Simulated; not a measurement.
# YCu (Pm-3m): a series of runs

One crystal, YCu, is run at these levels: PBE; tasks: relaxation of cell and atoms.

All numbers are computed with an electronic-structure code; they aren't measurements. Logs are shortened: lines on timing, memory, paths and dates and some standing lists are left out, and cuts for length are marked.

## 1. The structure

It takes space group Pm-3m (No. 221, cubic). The conventional cell has a = 3.458 Å, b = 3.458 Å, c = 3.458 Å, α = 90.00°, β = 90.00°, γ = 90.00°. Y (site symmetry m-3m) is surrounded by 8 Cu at 2.99 Å. Cu (site symmetry m-3m) is surrounded by 8 Y at 2.99 Å.

The cell comes from a database or a generator and needn't be the stable form of this composition.

## 2. Relaxation of cell and atoms, PBE, target pressure 10 GPa, at which the enthalpy is minimised

Input file input.yaml:

```yaml
crystal:
  lattice:
    - [3.45811539, 0.0, 0.0]
    - [0.0, 3.45811539, 0.0]
    - [0.0, 0.0, 3.45811539]
  atoms:
    - { symbol: "Y", position: [0.0, 0.0, 0.0] }
    - { symbol: Cu, position: [0.5, 0.5, 0.5] }
hamiltonian:
  xc: pbe
  pseudopotentials: { kind: paw }
kpoints:
  mp_grid: { grid: [8, 8, 8] }
scf:
  occupations: { method: fermi_dirac, width: 0.05 }
output:
  forces: true
  stress: true
  eigenvalues: true
relax:
  f_tol: 0.01
  max_steps: 40
  cell: { stress_tol: 0.05, p_target: 10.0 }
```

Potentials or basis: built-in PAW.

Command:

```sh
$ dft run input.yaml --threads 2 --pin off --max-ram 5632MiB --backend cpu --events-out ev --progress --plain --runs-dir out
```

Log:

```text
Warning: RAYON_NUM_THREADS=2 ignored (pool sized by the plan → 2); use --threads N
Engine: dft, x86_64-unknown-linux-gnu
Pseudopotentials: kind: paw
Pseudopotential: Y, paw, valence charge 11, recommended cutoff 420 eV (normal), Y.paw
Pseudopotential: Cu, paw, valence charge 19, recommended cutoff 420 eV (normal), Cu.paw
Functional definition: PBE
  parameter kappa = 0.804
  parameter beta = 0.06672455060314922
  exchange = pbe_x(kappa = kappa, mu = beta*pi^2/3)
  correlation = pbe_c(beta = beta)
Crystal: 2 atoms, lattice volume = 41.354 Å³
Basis set: ecut = 420 eV, 799 PW (Γ), exchange–correlation on 48×48×48 points (8 copies of the dense FFT grid, shifted against one another)
Bands: 19, of which v1, the nominal top of the filled ones, is band 15 counted from 1 (14 counted from 0)
Symmetry: 48 space group operations
Space group: Pm-3m (ITA 221), of the structure as read, at distance tolerance 3.5e-5 Å
k-points: 35 of 512
Non-local potential: Y, projectors of the file, l = 0: 3, l = 1: 2, l = 2: 2, l = 3: 1
Non-local potential: Cu, projectors of the file, l = 0: 3, l = 1: 2, l = 2: 3, l = 3: 1
PAW form: soft (Blöchl's): semilocal exchange-correlation on the pseudo side does not see the compensation charge
PAW one-centre angular grid: Y, 590 points (default); XC on 64 Gauss nodes
PAW one-centre angular grid: Cu, 590 points (default); XC on 64 Gauss nodes
Initial density: superposition of atomic densities (neutral atoms: chi_scale 0, normalization atom), corrected by the library's trained network
Initial wavefunctions: pseudopotential atomic-orbital guess
Functional: x = pbe(κ = 0.804, μ = 0.2195149727645171), c = pbe(β = 0.06672455060314922)
SCF iter   1: F=—  HF=-10474.351564 eV  |F-HF|=—  |Δ(HF+E_count)|=         —  Δρ=2.53e-3  dr2=1.59e-3  ethr=1.77e-3  ⟨swp⟩=5.6  Hψ=2820  notcnv=0
preconditioner: auto → Kerker (q_TF=auto, 2.586 Å⁻¹)  [metal: Δε(μ)=0.034 eV  Ē_g=11.099 eV  σ=0.050 eV  W_gap=0.17  n_scr=18 (ndim 8)  ℏωp=25.8 eV  f_vac=0.000  D(μ)=1.77/eV (n_scr^D=18)]
SCF iter   2: F=—  HF=-10474.352175 eV  |F-HF|=—  |Δ(HF+E_count)|=   6.11e-4  Δρ=5.72e-4  dr2=9.47e-5  ethr=5.31e-6  ⟨swp⟩=2.3  Hψ=1352  notcnv=0
SCF iter   3: F=—  HF=-10474.352174 eV  |F-HF|=—  |Δ(HF+E_count)|=   5.73e-7  Δρ=4.65e-4  dr2=6.84e-5  ethr=3.16e-7  ⟨swp⟩=2.3  Hψ=1020  notcnv=0
SCF iter   4: F=—  HF=-10474.352162 eV  |F-HF|=—  |Δ(HF+E_count)|=   1.26e-5  Δρ=1.07e-4  dr2=3.27e-6  ethr=2.28e-7  ⟨swp⟩=2.3  Hψ=864  notcnv=0
SCF iter   5: F=—  HF=-10474.352164 eV  |F-HF|=—  |Δ(HF+E_count)|=   1.86e-6  Δρ=3.11e-5  dr2=2.86e-7  ethr=1.09e-8  ⟨swp⟩=2.0  Hψ=912  notcnv=0
SCF iter   6: F=-10474.352164 eV  HF=-10474.352164 eV  |F-HF|=5.41e-9  |Δ(HF+E_count)|=   2.49e-7  Δρ=6.32e-6  dr2=1.35e-8  ethr=3.33e-10  ⟨swp⟩=5.0  Hψ=2748  notcnv=0
SCF 1 converged in 6 iterations: F = -10474.352164 eV  dr2 = 1.35e-8
relax step   1: F+E_penalty+E_count = -10474.35216379 eV  Δ(F+E_penalty+E_count) = +0.000e0 eV  max|allowed force component| = 1.420e-29 eV/Å  Δτ_max = 0.0000 Å  P = +1.384 GPa  Ω = 41.354 Å³  (6 SCF iters, dr2 threshold 1.00e-7 eV, accepted)
Crystal: 2 atoms, lattice volume = 35.596 Å³
Basis set: ecut = 420 eV, 739 PW (Γ), exchange–correlation on 48×48×48 points (8 copies of the dense FFT grid, shifted against one another)
Initial density: handed on by an earlier stage of this run
Initial wavefunctions: those handed on with the density
SCF iter   1: F=—  HF=-10474.284642 eV  |F-HF|=—  |Δ(HF+E_count)|=         —  Δρ=7.74e-2  dr2=1.78e0  ethr=3.10e-3  ⟨swp⟩=4.6  Hψ=2737  notcnv=0
preconditioner: auto → none  [metal: Δε(μ)=0.042 eV  Ē_g=11.191 eV  σ=0.050 eV  W_gap=0.20  n_scr=6 (ndim 8)  ℏωp=27.8 eV  f_vac=0.000  D(μ)=1.19/eV (n_scr^D=6)]
SCF iter   2: F=—  HF=-10474.088886 eV  |F-HF|=—  |Δ(HF+E_count)|=   1.96e-1  Δρ=1.54e-2  dr2=1.21e-1  ethr=3.10e-3  ⟨swp⟩=2.0  Hψ=1058  notcnv=0
SCF iter   3: F=—  HF=-10474.064662 eV  |F-HF|=—  |Δ(HF+E_count)|=   2.42e-2  Δρ=8.39e-3  dr2=2.11e-2  ethr=4.04e-4  ⟨swp⟩=2.3  Hψ=1021  notcnv=0
SCF iter   4: F=—  HF=-10474.062074 eV  |F-HF|=—  |Δ(HF+E_count)|=   2.59e-3  Δρ=1.36e-3  dr2=4.78e-4  ethr=7.04e-5  ⟨swp⟩=2.2  Hψ=848  notcnv=0
SCF iter   5: F=—  HF=-10474.062168 eV  |F-HF|=—  |Δ(HF+E_count)|=   9.36e-5  Δρ=4.68e-4  dr2=6.86e-5  ethr=1.59e-6  ⟨swp⟩=2.2  Hψ=1081  notcnv=0
SCF iter   6: F=—  HF=-10474.062177 eV  |F-HF|=—  |Δ(HF+E_count)|=   8.94e-6  Δρ=1.64e-4  dr2=8.42e-6  ethr=2.29e-7  ⟨swp⟩=1.1  Hψ=672  notcnv=0
SCF iter   7: F=-10474.062175 eV  HF=-10474.062175 eV  |F-HF|=4.17e-8  |Δ(HF+E_count)|=   1.32e-6  Δρ=1.29e-5  dr2=5.49e-8  ethr=6.67e-10  ⟨swp⟩=3.1  Hψ=2551  notcnv=0
SCF 2 converged in 7 iterations: F = -10474.062175 eV  dr2 = 5.49e-8
relax step   2: F+E_penalty+E_count = -10474.06217530 eV  Δ(F+E_penalty+E_count) = +2.900e-1 eV  max|allowed force component| = 3.320e-30 eV/Å  Δτ_max = 0.0000 Å  P = +16.616 GPa  Ω = 35.596 Å³  energy of the carried Pulay correction = +9.167e-4 eV  (7 SCF iters, dr2 threshold 2.00e-7 eV, accepted)
Crystal: 2 atoms, lattice volume = 37.887 Å³
iter 1 solved again at ethr=8.30e-4 eV; its pass at ethr=3.10e-3 eV (dr2=2.49e-1 eV) is discarded
[... 15 lines left out ...]
SCF iter   3: F=—  HF=-10474.228073 eV  |F-HF|=—  |Δ(HF+E_count)|=   2.49e-5  Δρ=2.68e-4  dr2=2.69e-5  ethr=1.89e-7  ⟨swp⟩=2.0  Hψ=1157  notcnv=0
SCF iter   4: F=—  HF=-10474.228070 eV  |F-HF|=—  |Δ(HF+E_count)|=   3.24e-6  Δρ=4.27e-5  dr2=2.06e-7  ethr=8.95e-8  ⟨swp⟩=2.2  Hψ=818  notcnv=0
iter 5 did not close the SCF: its close was put off for the readings that it lacked (scf_convergence_deferred on its scf_iter line)
SCF iter   5: F=-10474.228070 eV  HF=-10474.228070 eV  |F-HF|=3.97e-9  |Δ(HF+E_count)|=   3.92e-7  Δρ=5.50e-6  dr2=9.06e-9  ethr=6.87e-10  ⟨swp⟩=2.0  Hψ=912  notcnv=0
SCF iter   6: F=-10474.228070 eV  HF=-10474.228070 eV  |F-HF|=2.00e-11  |Δ(HF+E_count)|=  3.37e-10  Δρ=4.89e-7  dr2=1.71e-11  ethr=3.02e-11  ⟨swp⟩=2.0  Hψ=1997  notcnv=0
SCF 4 converged in 6 iterations: F = -10474.228070 eV  dr2 = 1.71e-11
relax step   4: F+E_penalty+E_count = -10474.22806989 eV  Δ(F+E_penalty+E_count) = +1.590e-2 eV  max|allowed force component| = 7.691e-30 eV/Å  Δτ_max = 0.0000 Å  P = +9.974 GPa  Ω = 37.621 Å³  energy of the carried Pulay correction = +5.790e-4 eV  (6 SCF iters, dr2 threshold 2.00e-7 eV, accepted)
Initial wavefunctions: pseudopotential atomic-orbital guess (no wavefunctions were taken with the density)
iter 1 solved again at ethr=2.14e-8 eV; its pass at ethr=3.10e-3 eV (dr2=6.42e-6 eV) is discarded
SCF iter   1: F=—  HF=-10474.227330 eV  |F-HF|=—  |Δ(HF+E_count)|=         —  Δρ=1.22e-4  dr2=7.81e-7  ethr=2.14e-8  ⟨swp⟩=3.1  Hψ=4695  notcnv=0
preconditioner: auto → none  [metal: Δε(μ)=0.075 eV  Ē_g=11.394 eV  σ=0.050 eV  W_gap=0.36  n_scr=6 (ndim 8)  ℏωp=27.1 eV  f_vac=0.000  D(μ)=1.37/eV (n_scr^D=6)]
SCF iter   2: F=—  HF=-10474.227345 eV  |F-HF|=—  |Δ(HF+E_count)|=   1.43e-5  Δρ=8.55e-5  dr2=1.26e-6  ethr=2.60e-9  ⟨swp⟩=2.0  Hψ=1190  notcnv=0
SCF iter   3: F=—  HF=-10474.227345 eV  |F-HF|=—  |Δ(HF+E_count)|=   4.16e-7  Δρ=3.33e-5  dr2=1.65e-7  ethr=2.60e-9  ⟨swp⟩=2.0  Hψ=908  notcnv=0
SCF iter   4: F=—  HF=-10474.227345 eV  |F-HF|=—  |Δ(HF+E_count)|=   2.42e-8  Δρ=3.92e-6  dr2=1.90e-9  ethr=5.52e-10  ⟨swp⟩=2.1  Hψ=1126  notcnv=0
iter 5 did not close the SCF: its close was put off for the readings that it lacked (scf_convergence_deferred on its scf_iter line)
SCF iter   5: F=-10474.227345 eV  HF=-10474.227345 eV  |F-HF|=5.46e-12  |Δ(HF+E_count)|=   1.80e-9  Δρ=1.66e-7  dr2=9.35e-12  ethr=6.32e-12  ⟨swp⟩=2.0  Hψ=980  notcnv=0
SCF iter   6: F=-10474.227345 eV  HF=-10474.227345 eV  |F-HF|=3.64e-12  |Δ(HF+E_count)|=  1.82e-12  Δρ=5.15e-8  dr2=4.10e-13  ethr=1.00e-12  ⟨swp⟩=4.0  Hψ=2777  notcnv=0
SCF 5 converged in 6 iterations: F = -10474.227345 eV  dr2 = 4.10e-13
relax step   5: F+E_penalty+E_count = -10474.22734490 eV  Δ(F+E_penalty+E_count) = +7.250e-4 eV  max|allowed force component| = 8.447e-30 eV/Å  Δτ_max = 0.0000 Å  P = +9.985 GPa  Ω = 37.621 Å³  stress off target by 1.50e-2 GPa  SCF on the basis re-selected at this cell (its energy is not comparable with the rows above)  (6 SCF iters)
basis re-selected at this cell: Δ(F+E_penalty+E_count) = +7.250e-4 eV, ΔP = +0.011 GPa vs the last step (what re-selecting the basis moved, of the pressure what is left beyond the Pulay correction that the steps carried, after the strain that the cell walked since its last selection, with what the two solves' SCF thresholds leave and, on support functions, any second-order correction that the steps lacked; it is no measure of the basis error at this ecutwfc). This SCF's stress stands 1.50e-2 GPa from its target on what of the cell is left free (relax.cell.stress_tol is 5.00e-2 GPa) and its largest allowed force component is 8.45e-30 eV/Å (relax.f_tol is 1.00e-2 eV/Å): within both
SCF converged after 6 iterations
Free energy (F): -10474.227345 eV
Harris-Foulkes:  -10474.227345 eV  (|F-HF|=3.64e-12)
Internal energy: -10474.216114 eV  (E = F + TS)
E sigma→0 (E₀):  -10474.221729 eV
Entropy (-TS):   -0.011231 eV (-5.616 meV/atom)
Fermi energy:    14.029567 eV
--- Per-component energies (eV) ---
  E_band       = -492.774425
  E_kinetic    = 609.129514
  E_local      = -5499.530710  (includes V_loc(G=0)·N_el)
  E_nonlocal   = 435.635125
  E_hartree    = 2389.341142
  E_xc         = -264.900974
  E_vxc        = -317.306395  (∫ρ·V_xc dr)
  E_paw        = -4485.095567  (= ΣΔE_a)
  E_vpaw       = -499.384565  (= ΣTr[D̂ρ^β])
  E_aug_tail   = 0.000281  (compensation charges beyond the density's cutoff)
  E_ewald      = -3658.794925
  E_smearing   = -0.011231  (= −TS)
  E_closure    = -0.000000  (closes the sum)
  Σ components = -10474.227345   (vs F -10474.227345, Δ=0.00e0)
--- Forces (eV/Å), atoms counted from 1 ---
  atom   1  Y     -0.00000000     0.00000000    -0.00000000
  atom   2  Cu     0.00000000    -0.00000000     0.00000000
  max |Σ_I F_I| component: 1.68e-29 eV/Å
--- Stress (GPa, compression-positive) ---
        9.984994      -0.000000      -0.000000
       -0.000000       9.984994      -0.000000
       -0.000000      -0.000000       9.984994
  P = ⅓ Tr σ = 9.9850 GPa (99.850 kbar)
--- Band table (eV; the first three rows and the last of 35) ---
  k-point 0: bands = ["-99.1217", "-56.4807", "-56.4807", "-56.4807", "-28.4907", "-8.2745", "-8.2745", "-8.2745", "7.0955", "9.9375", "9.9375", "10.8242", "10.8242", "10.8242", "14.4087", "14.4087", "19.1547", "19.1547", "19.1547"]
  k-point 1: bands = ["-99.1217", "-56.4810", "-56.4807", "-56.4807", "-28.4828", "-8.3716", "-8.2666", "-8.2666", "7.3809", "10.0006", "10.0346", "10.8155", "10.8155", "10.8376", "14.3836", "14.4305", "18.0678", "18.0678", "19.1492"]
  k-point 2: bands = ["-99.1217", "-56.4815", "-56.4807", "-56.4807", "-28.4638", "-8.5985", "-8.2475", "-8.2475", "8.1711", "10.1612", "10.2572", "10.7969", "10.7969", "10.8700", "14.0643", "14.3160", "16.8411", "16.8411", "19.1089"]
  k-point 34: bands = ["-99.1215", "-56.4821", "-56.4821", "-56.4821", "-28.3360", "-8.7157", "-8.7157", "-8.7157", "10.5914", "10.5914", "10.5914", "11.1691", "11.1691", "11.9539", "11.9539", "11.9539", "15.7556", "20.7934", "20.7934"]
--- Relaxed structure (4 steps of the walk, 4 accepted, 1 SCFs on fresh bases) ---
  F+E_penalty+E_count = -10474.22734490 eV   max|allowed force component| = 8.447e-30 eV/Å   (the final SCF, on the basis selected at the relaxed cell)
  cell:  # Å, volume = 37.6211 Å³
    - [3.350764959915981, 3.2098832406453924e-34, -6.0987781572262474e-34]
    - [-4.49383653690355e-34, 3.350764959915981, 0.0]
    - [-1.1234591342258875e-33, 0.0, 3.3507649599159803]
  atoms:
    - { symbol: Y, position: [1.1132912492158288e-37, 5.221223467802685e-36, 3.1657833871580656e-48] }
    - { symbol: Cu, position: [0.5, 0.5, 0.5000000000000001] }
```

Run time: 3.3 s. Hardware: 2 threads of Intel Xeon Platinum 8488C (Sapphire Rapids), shared host; peak memory 0.4 GiB.

What came out:

| Property | Result |
| --- | --- |
| Free energy | -10474.2273 eV |
| Relaxed volume | 18.81 Å³/atom |
| Relaxed cell | a = 3.351 Å, b = 3.351 Å, c = 3.351 Å, α = 90.00°, β = 90.00°, γ = 90.00° |
| Space group after relaxing (to 0.05 Å) | Pm-3m (No. 221) |
| Energy change on relaxing (the enthalpy is what falls) | +62.4 meV/atom |
| Ionic steps | 5 |
| Pressure after relaxing | 10.0 GPa |
| Band gap on the k mesh | none (metal or under the smearing width) |

The path:
| step | energy change (eV) | largest force (eV/Å) | volume (Å³) |
| --- | --- | --- | --- |
| 1 | 0.0000 | 0.0000 | 41.35 |
| 2 | 0.2900 | 0.0000 | 35.60 |
| 3 | 0.1082 | 0.0000 | 37.89 |
| 4 | 0.1241 | 0.0000 | 37.62 |
| 5 | 0.1248 | 0.0000 | 37.62 |

Final structure:
```
Y Cu
1.0
     3.35076    0.00000    0.00000
     0.00000    3.35076    0.00000
     0.00000    0.00000    3.35076
Y Cu
1 1
Direct
  0.00000 0.00000 0.00000
  0.50000 0.50000 0.50000
```

Levels at points of the mesh, in eV from the Fermi level:
```
              k point  band 12  band 13  band 14  band 15  band 16  band 17  band 18  band 19
   (0.00, 0.00, 0.00)    -3.21    -3.21    -3.21     0.38     0.38     5.13     5.13     5.13
  (0.00, 0.00, -0.50)    -3.25    -3.25    -3.11    -2.20     0.17     1.72     1.72     5.09
 (0.00, -0.50, -0.50)    -3.54    -2.87    -2.29     0.67     0.67     0.94     3.58     3.58
(-0.50, -0.50, -0.50)    -2.86    -2.86    -2.08    -2.08    -2.08     1.73     6.76     6.76
```

Caveat: the plane-wave basis is chosen anew once the cell has moved, so the energies of steps on either side of that aren't comparable.

## 3. Relaxation of cell and atoms, PBE, target pressure 20 GPa, at which the enthalpy is minimised

Edit input.yaml of step 2 so:

```diff
@@ -19,2 +19,6 @@
   eigenvalues: true
+  write_density: true
+  write_potential: true
+  elf: true
+  volumetric_format: npy
 relax:
@@ -22,2 +26,2 @@
   max_steps: 40
-  cell: { stress_tol: 0.05, p_target: 10.0 }
+  cell: { stress_tol: 0.05, p_target: 20.0 }
```

Potentials or basis: built-in PAW.

Command:

```sh
$ dft run input.yaml --threads 2 --pin off --max-ram 5632MiB --backend cpu --events-out ev --progress --plain --runs-dir out
```

Run time: 3.3 s. Hardware: 2 threads of Intel Xeon Platinum 8488C (Sapphire Rapids), shared host; peak memory 0.41 GiB.

It converged, with:

* Free energy: -10473.9636 eV
* Relaxed volume: 17.37 Å³/atom
* Relaxed cell: a = 3.263 Å, b = 3.263 Å, c = 3.263 Å, α = 90.00°, β = 90.00°, γ = 90.00°
* Space group after relaxing (to 0.05 Å): Pm-3m (No. 221)
* Energy change on relaxing (the enthalpy is what falls): +194.3 meV/atom
* Ionic steps: 5
* Pressure after relaxing: 20.0 GPa
* Band gap on the k mesh: none (metal or under the smearing width)

The path:
```csv
step,energy change (eV),largest force (eV/Å),volume (Å³)
1,0.0000,0.0000,41.35
2,0.2900,0.0000,35.60
3,0.4142,0.0000,34.53
4,0.3871,0.0000,34.74
5,0.3886,0.0000,34.74
```

Final structure:
```
Y Cu
1.0
     3.26303    0.00000    0.00000
     0.00000    3.26303    0.00000
     0.00000    0.00000    3.26303
Y Cu
1 1
Direct
  0.00000 0.00000 0.00000
  0.50000 0.50000 0.50000
```

Levels at points of the mesh, in eV from the Fermi level:
```
              k point  band 13  band 14  band 15  band 16  band 17  band 18
   (0.00, 0.00, 0.00)    -3.43    -3.43     0.36     0.36     5.53     5.53
  (0.00, 0.00, -0.50)    -3.47    -3.32    -2.19     0.06     1.75     1.75
 (0.00, -0.50, -0.50)    -3.05    -2.41     0.85     0.85     1.03     3.83
(-0.50, -0.50, -0.50)    -3.04    -2.36    -2.36    -2.36     1.95     7.34
```

Caveat: the volume moved by over 15 %; the plane-wave basis is chosen anew once the cell has moved, so the energies of steps on either side of that aren't comparable.

(Part 1 of 2 ends here.)
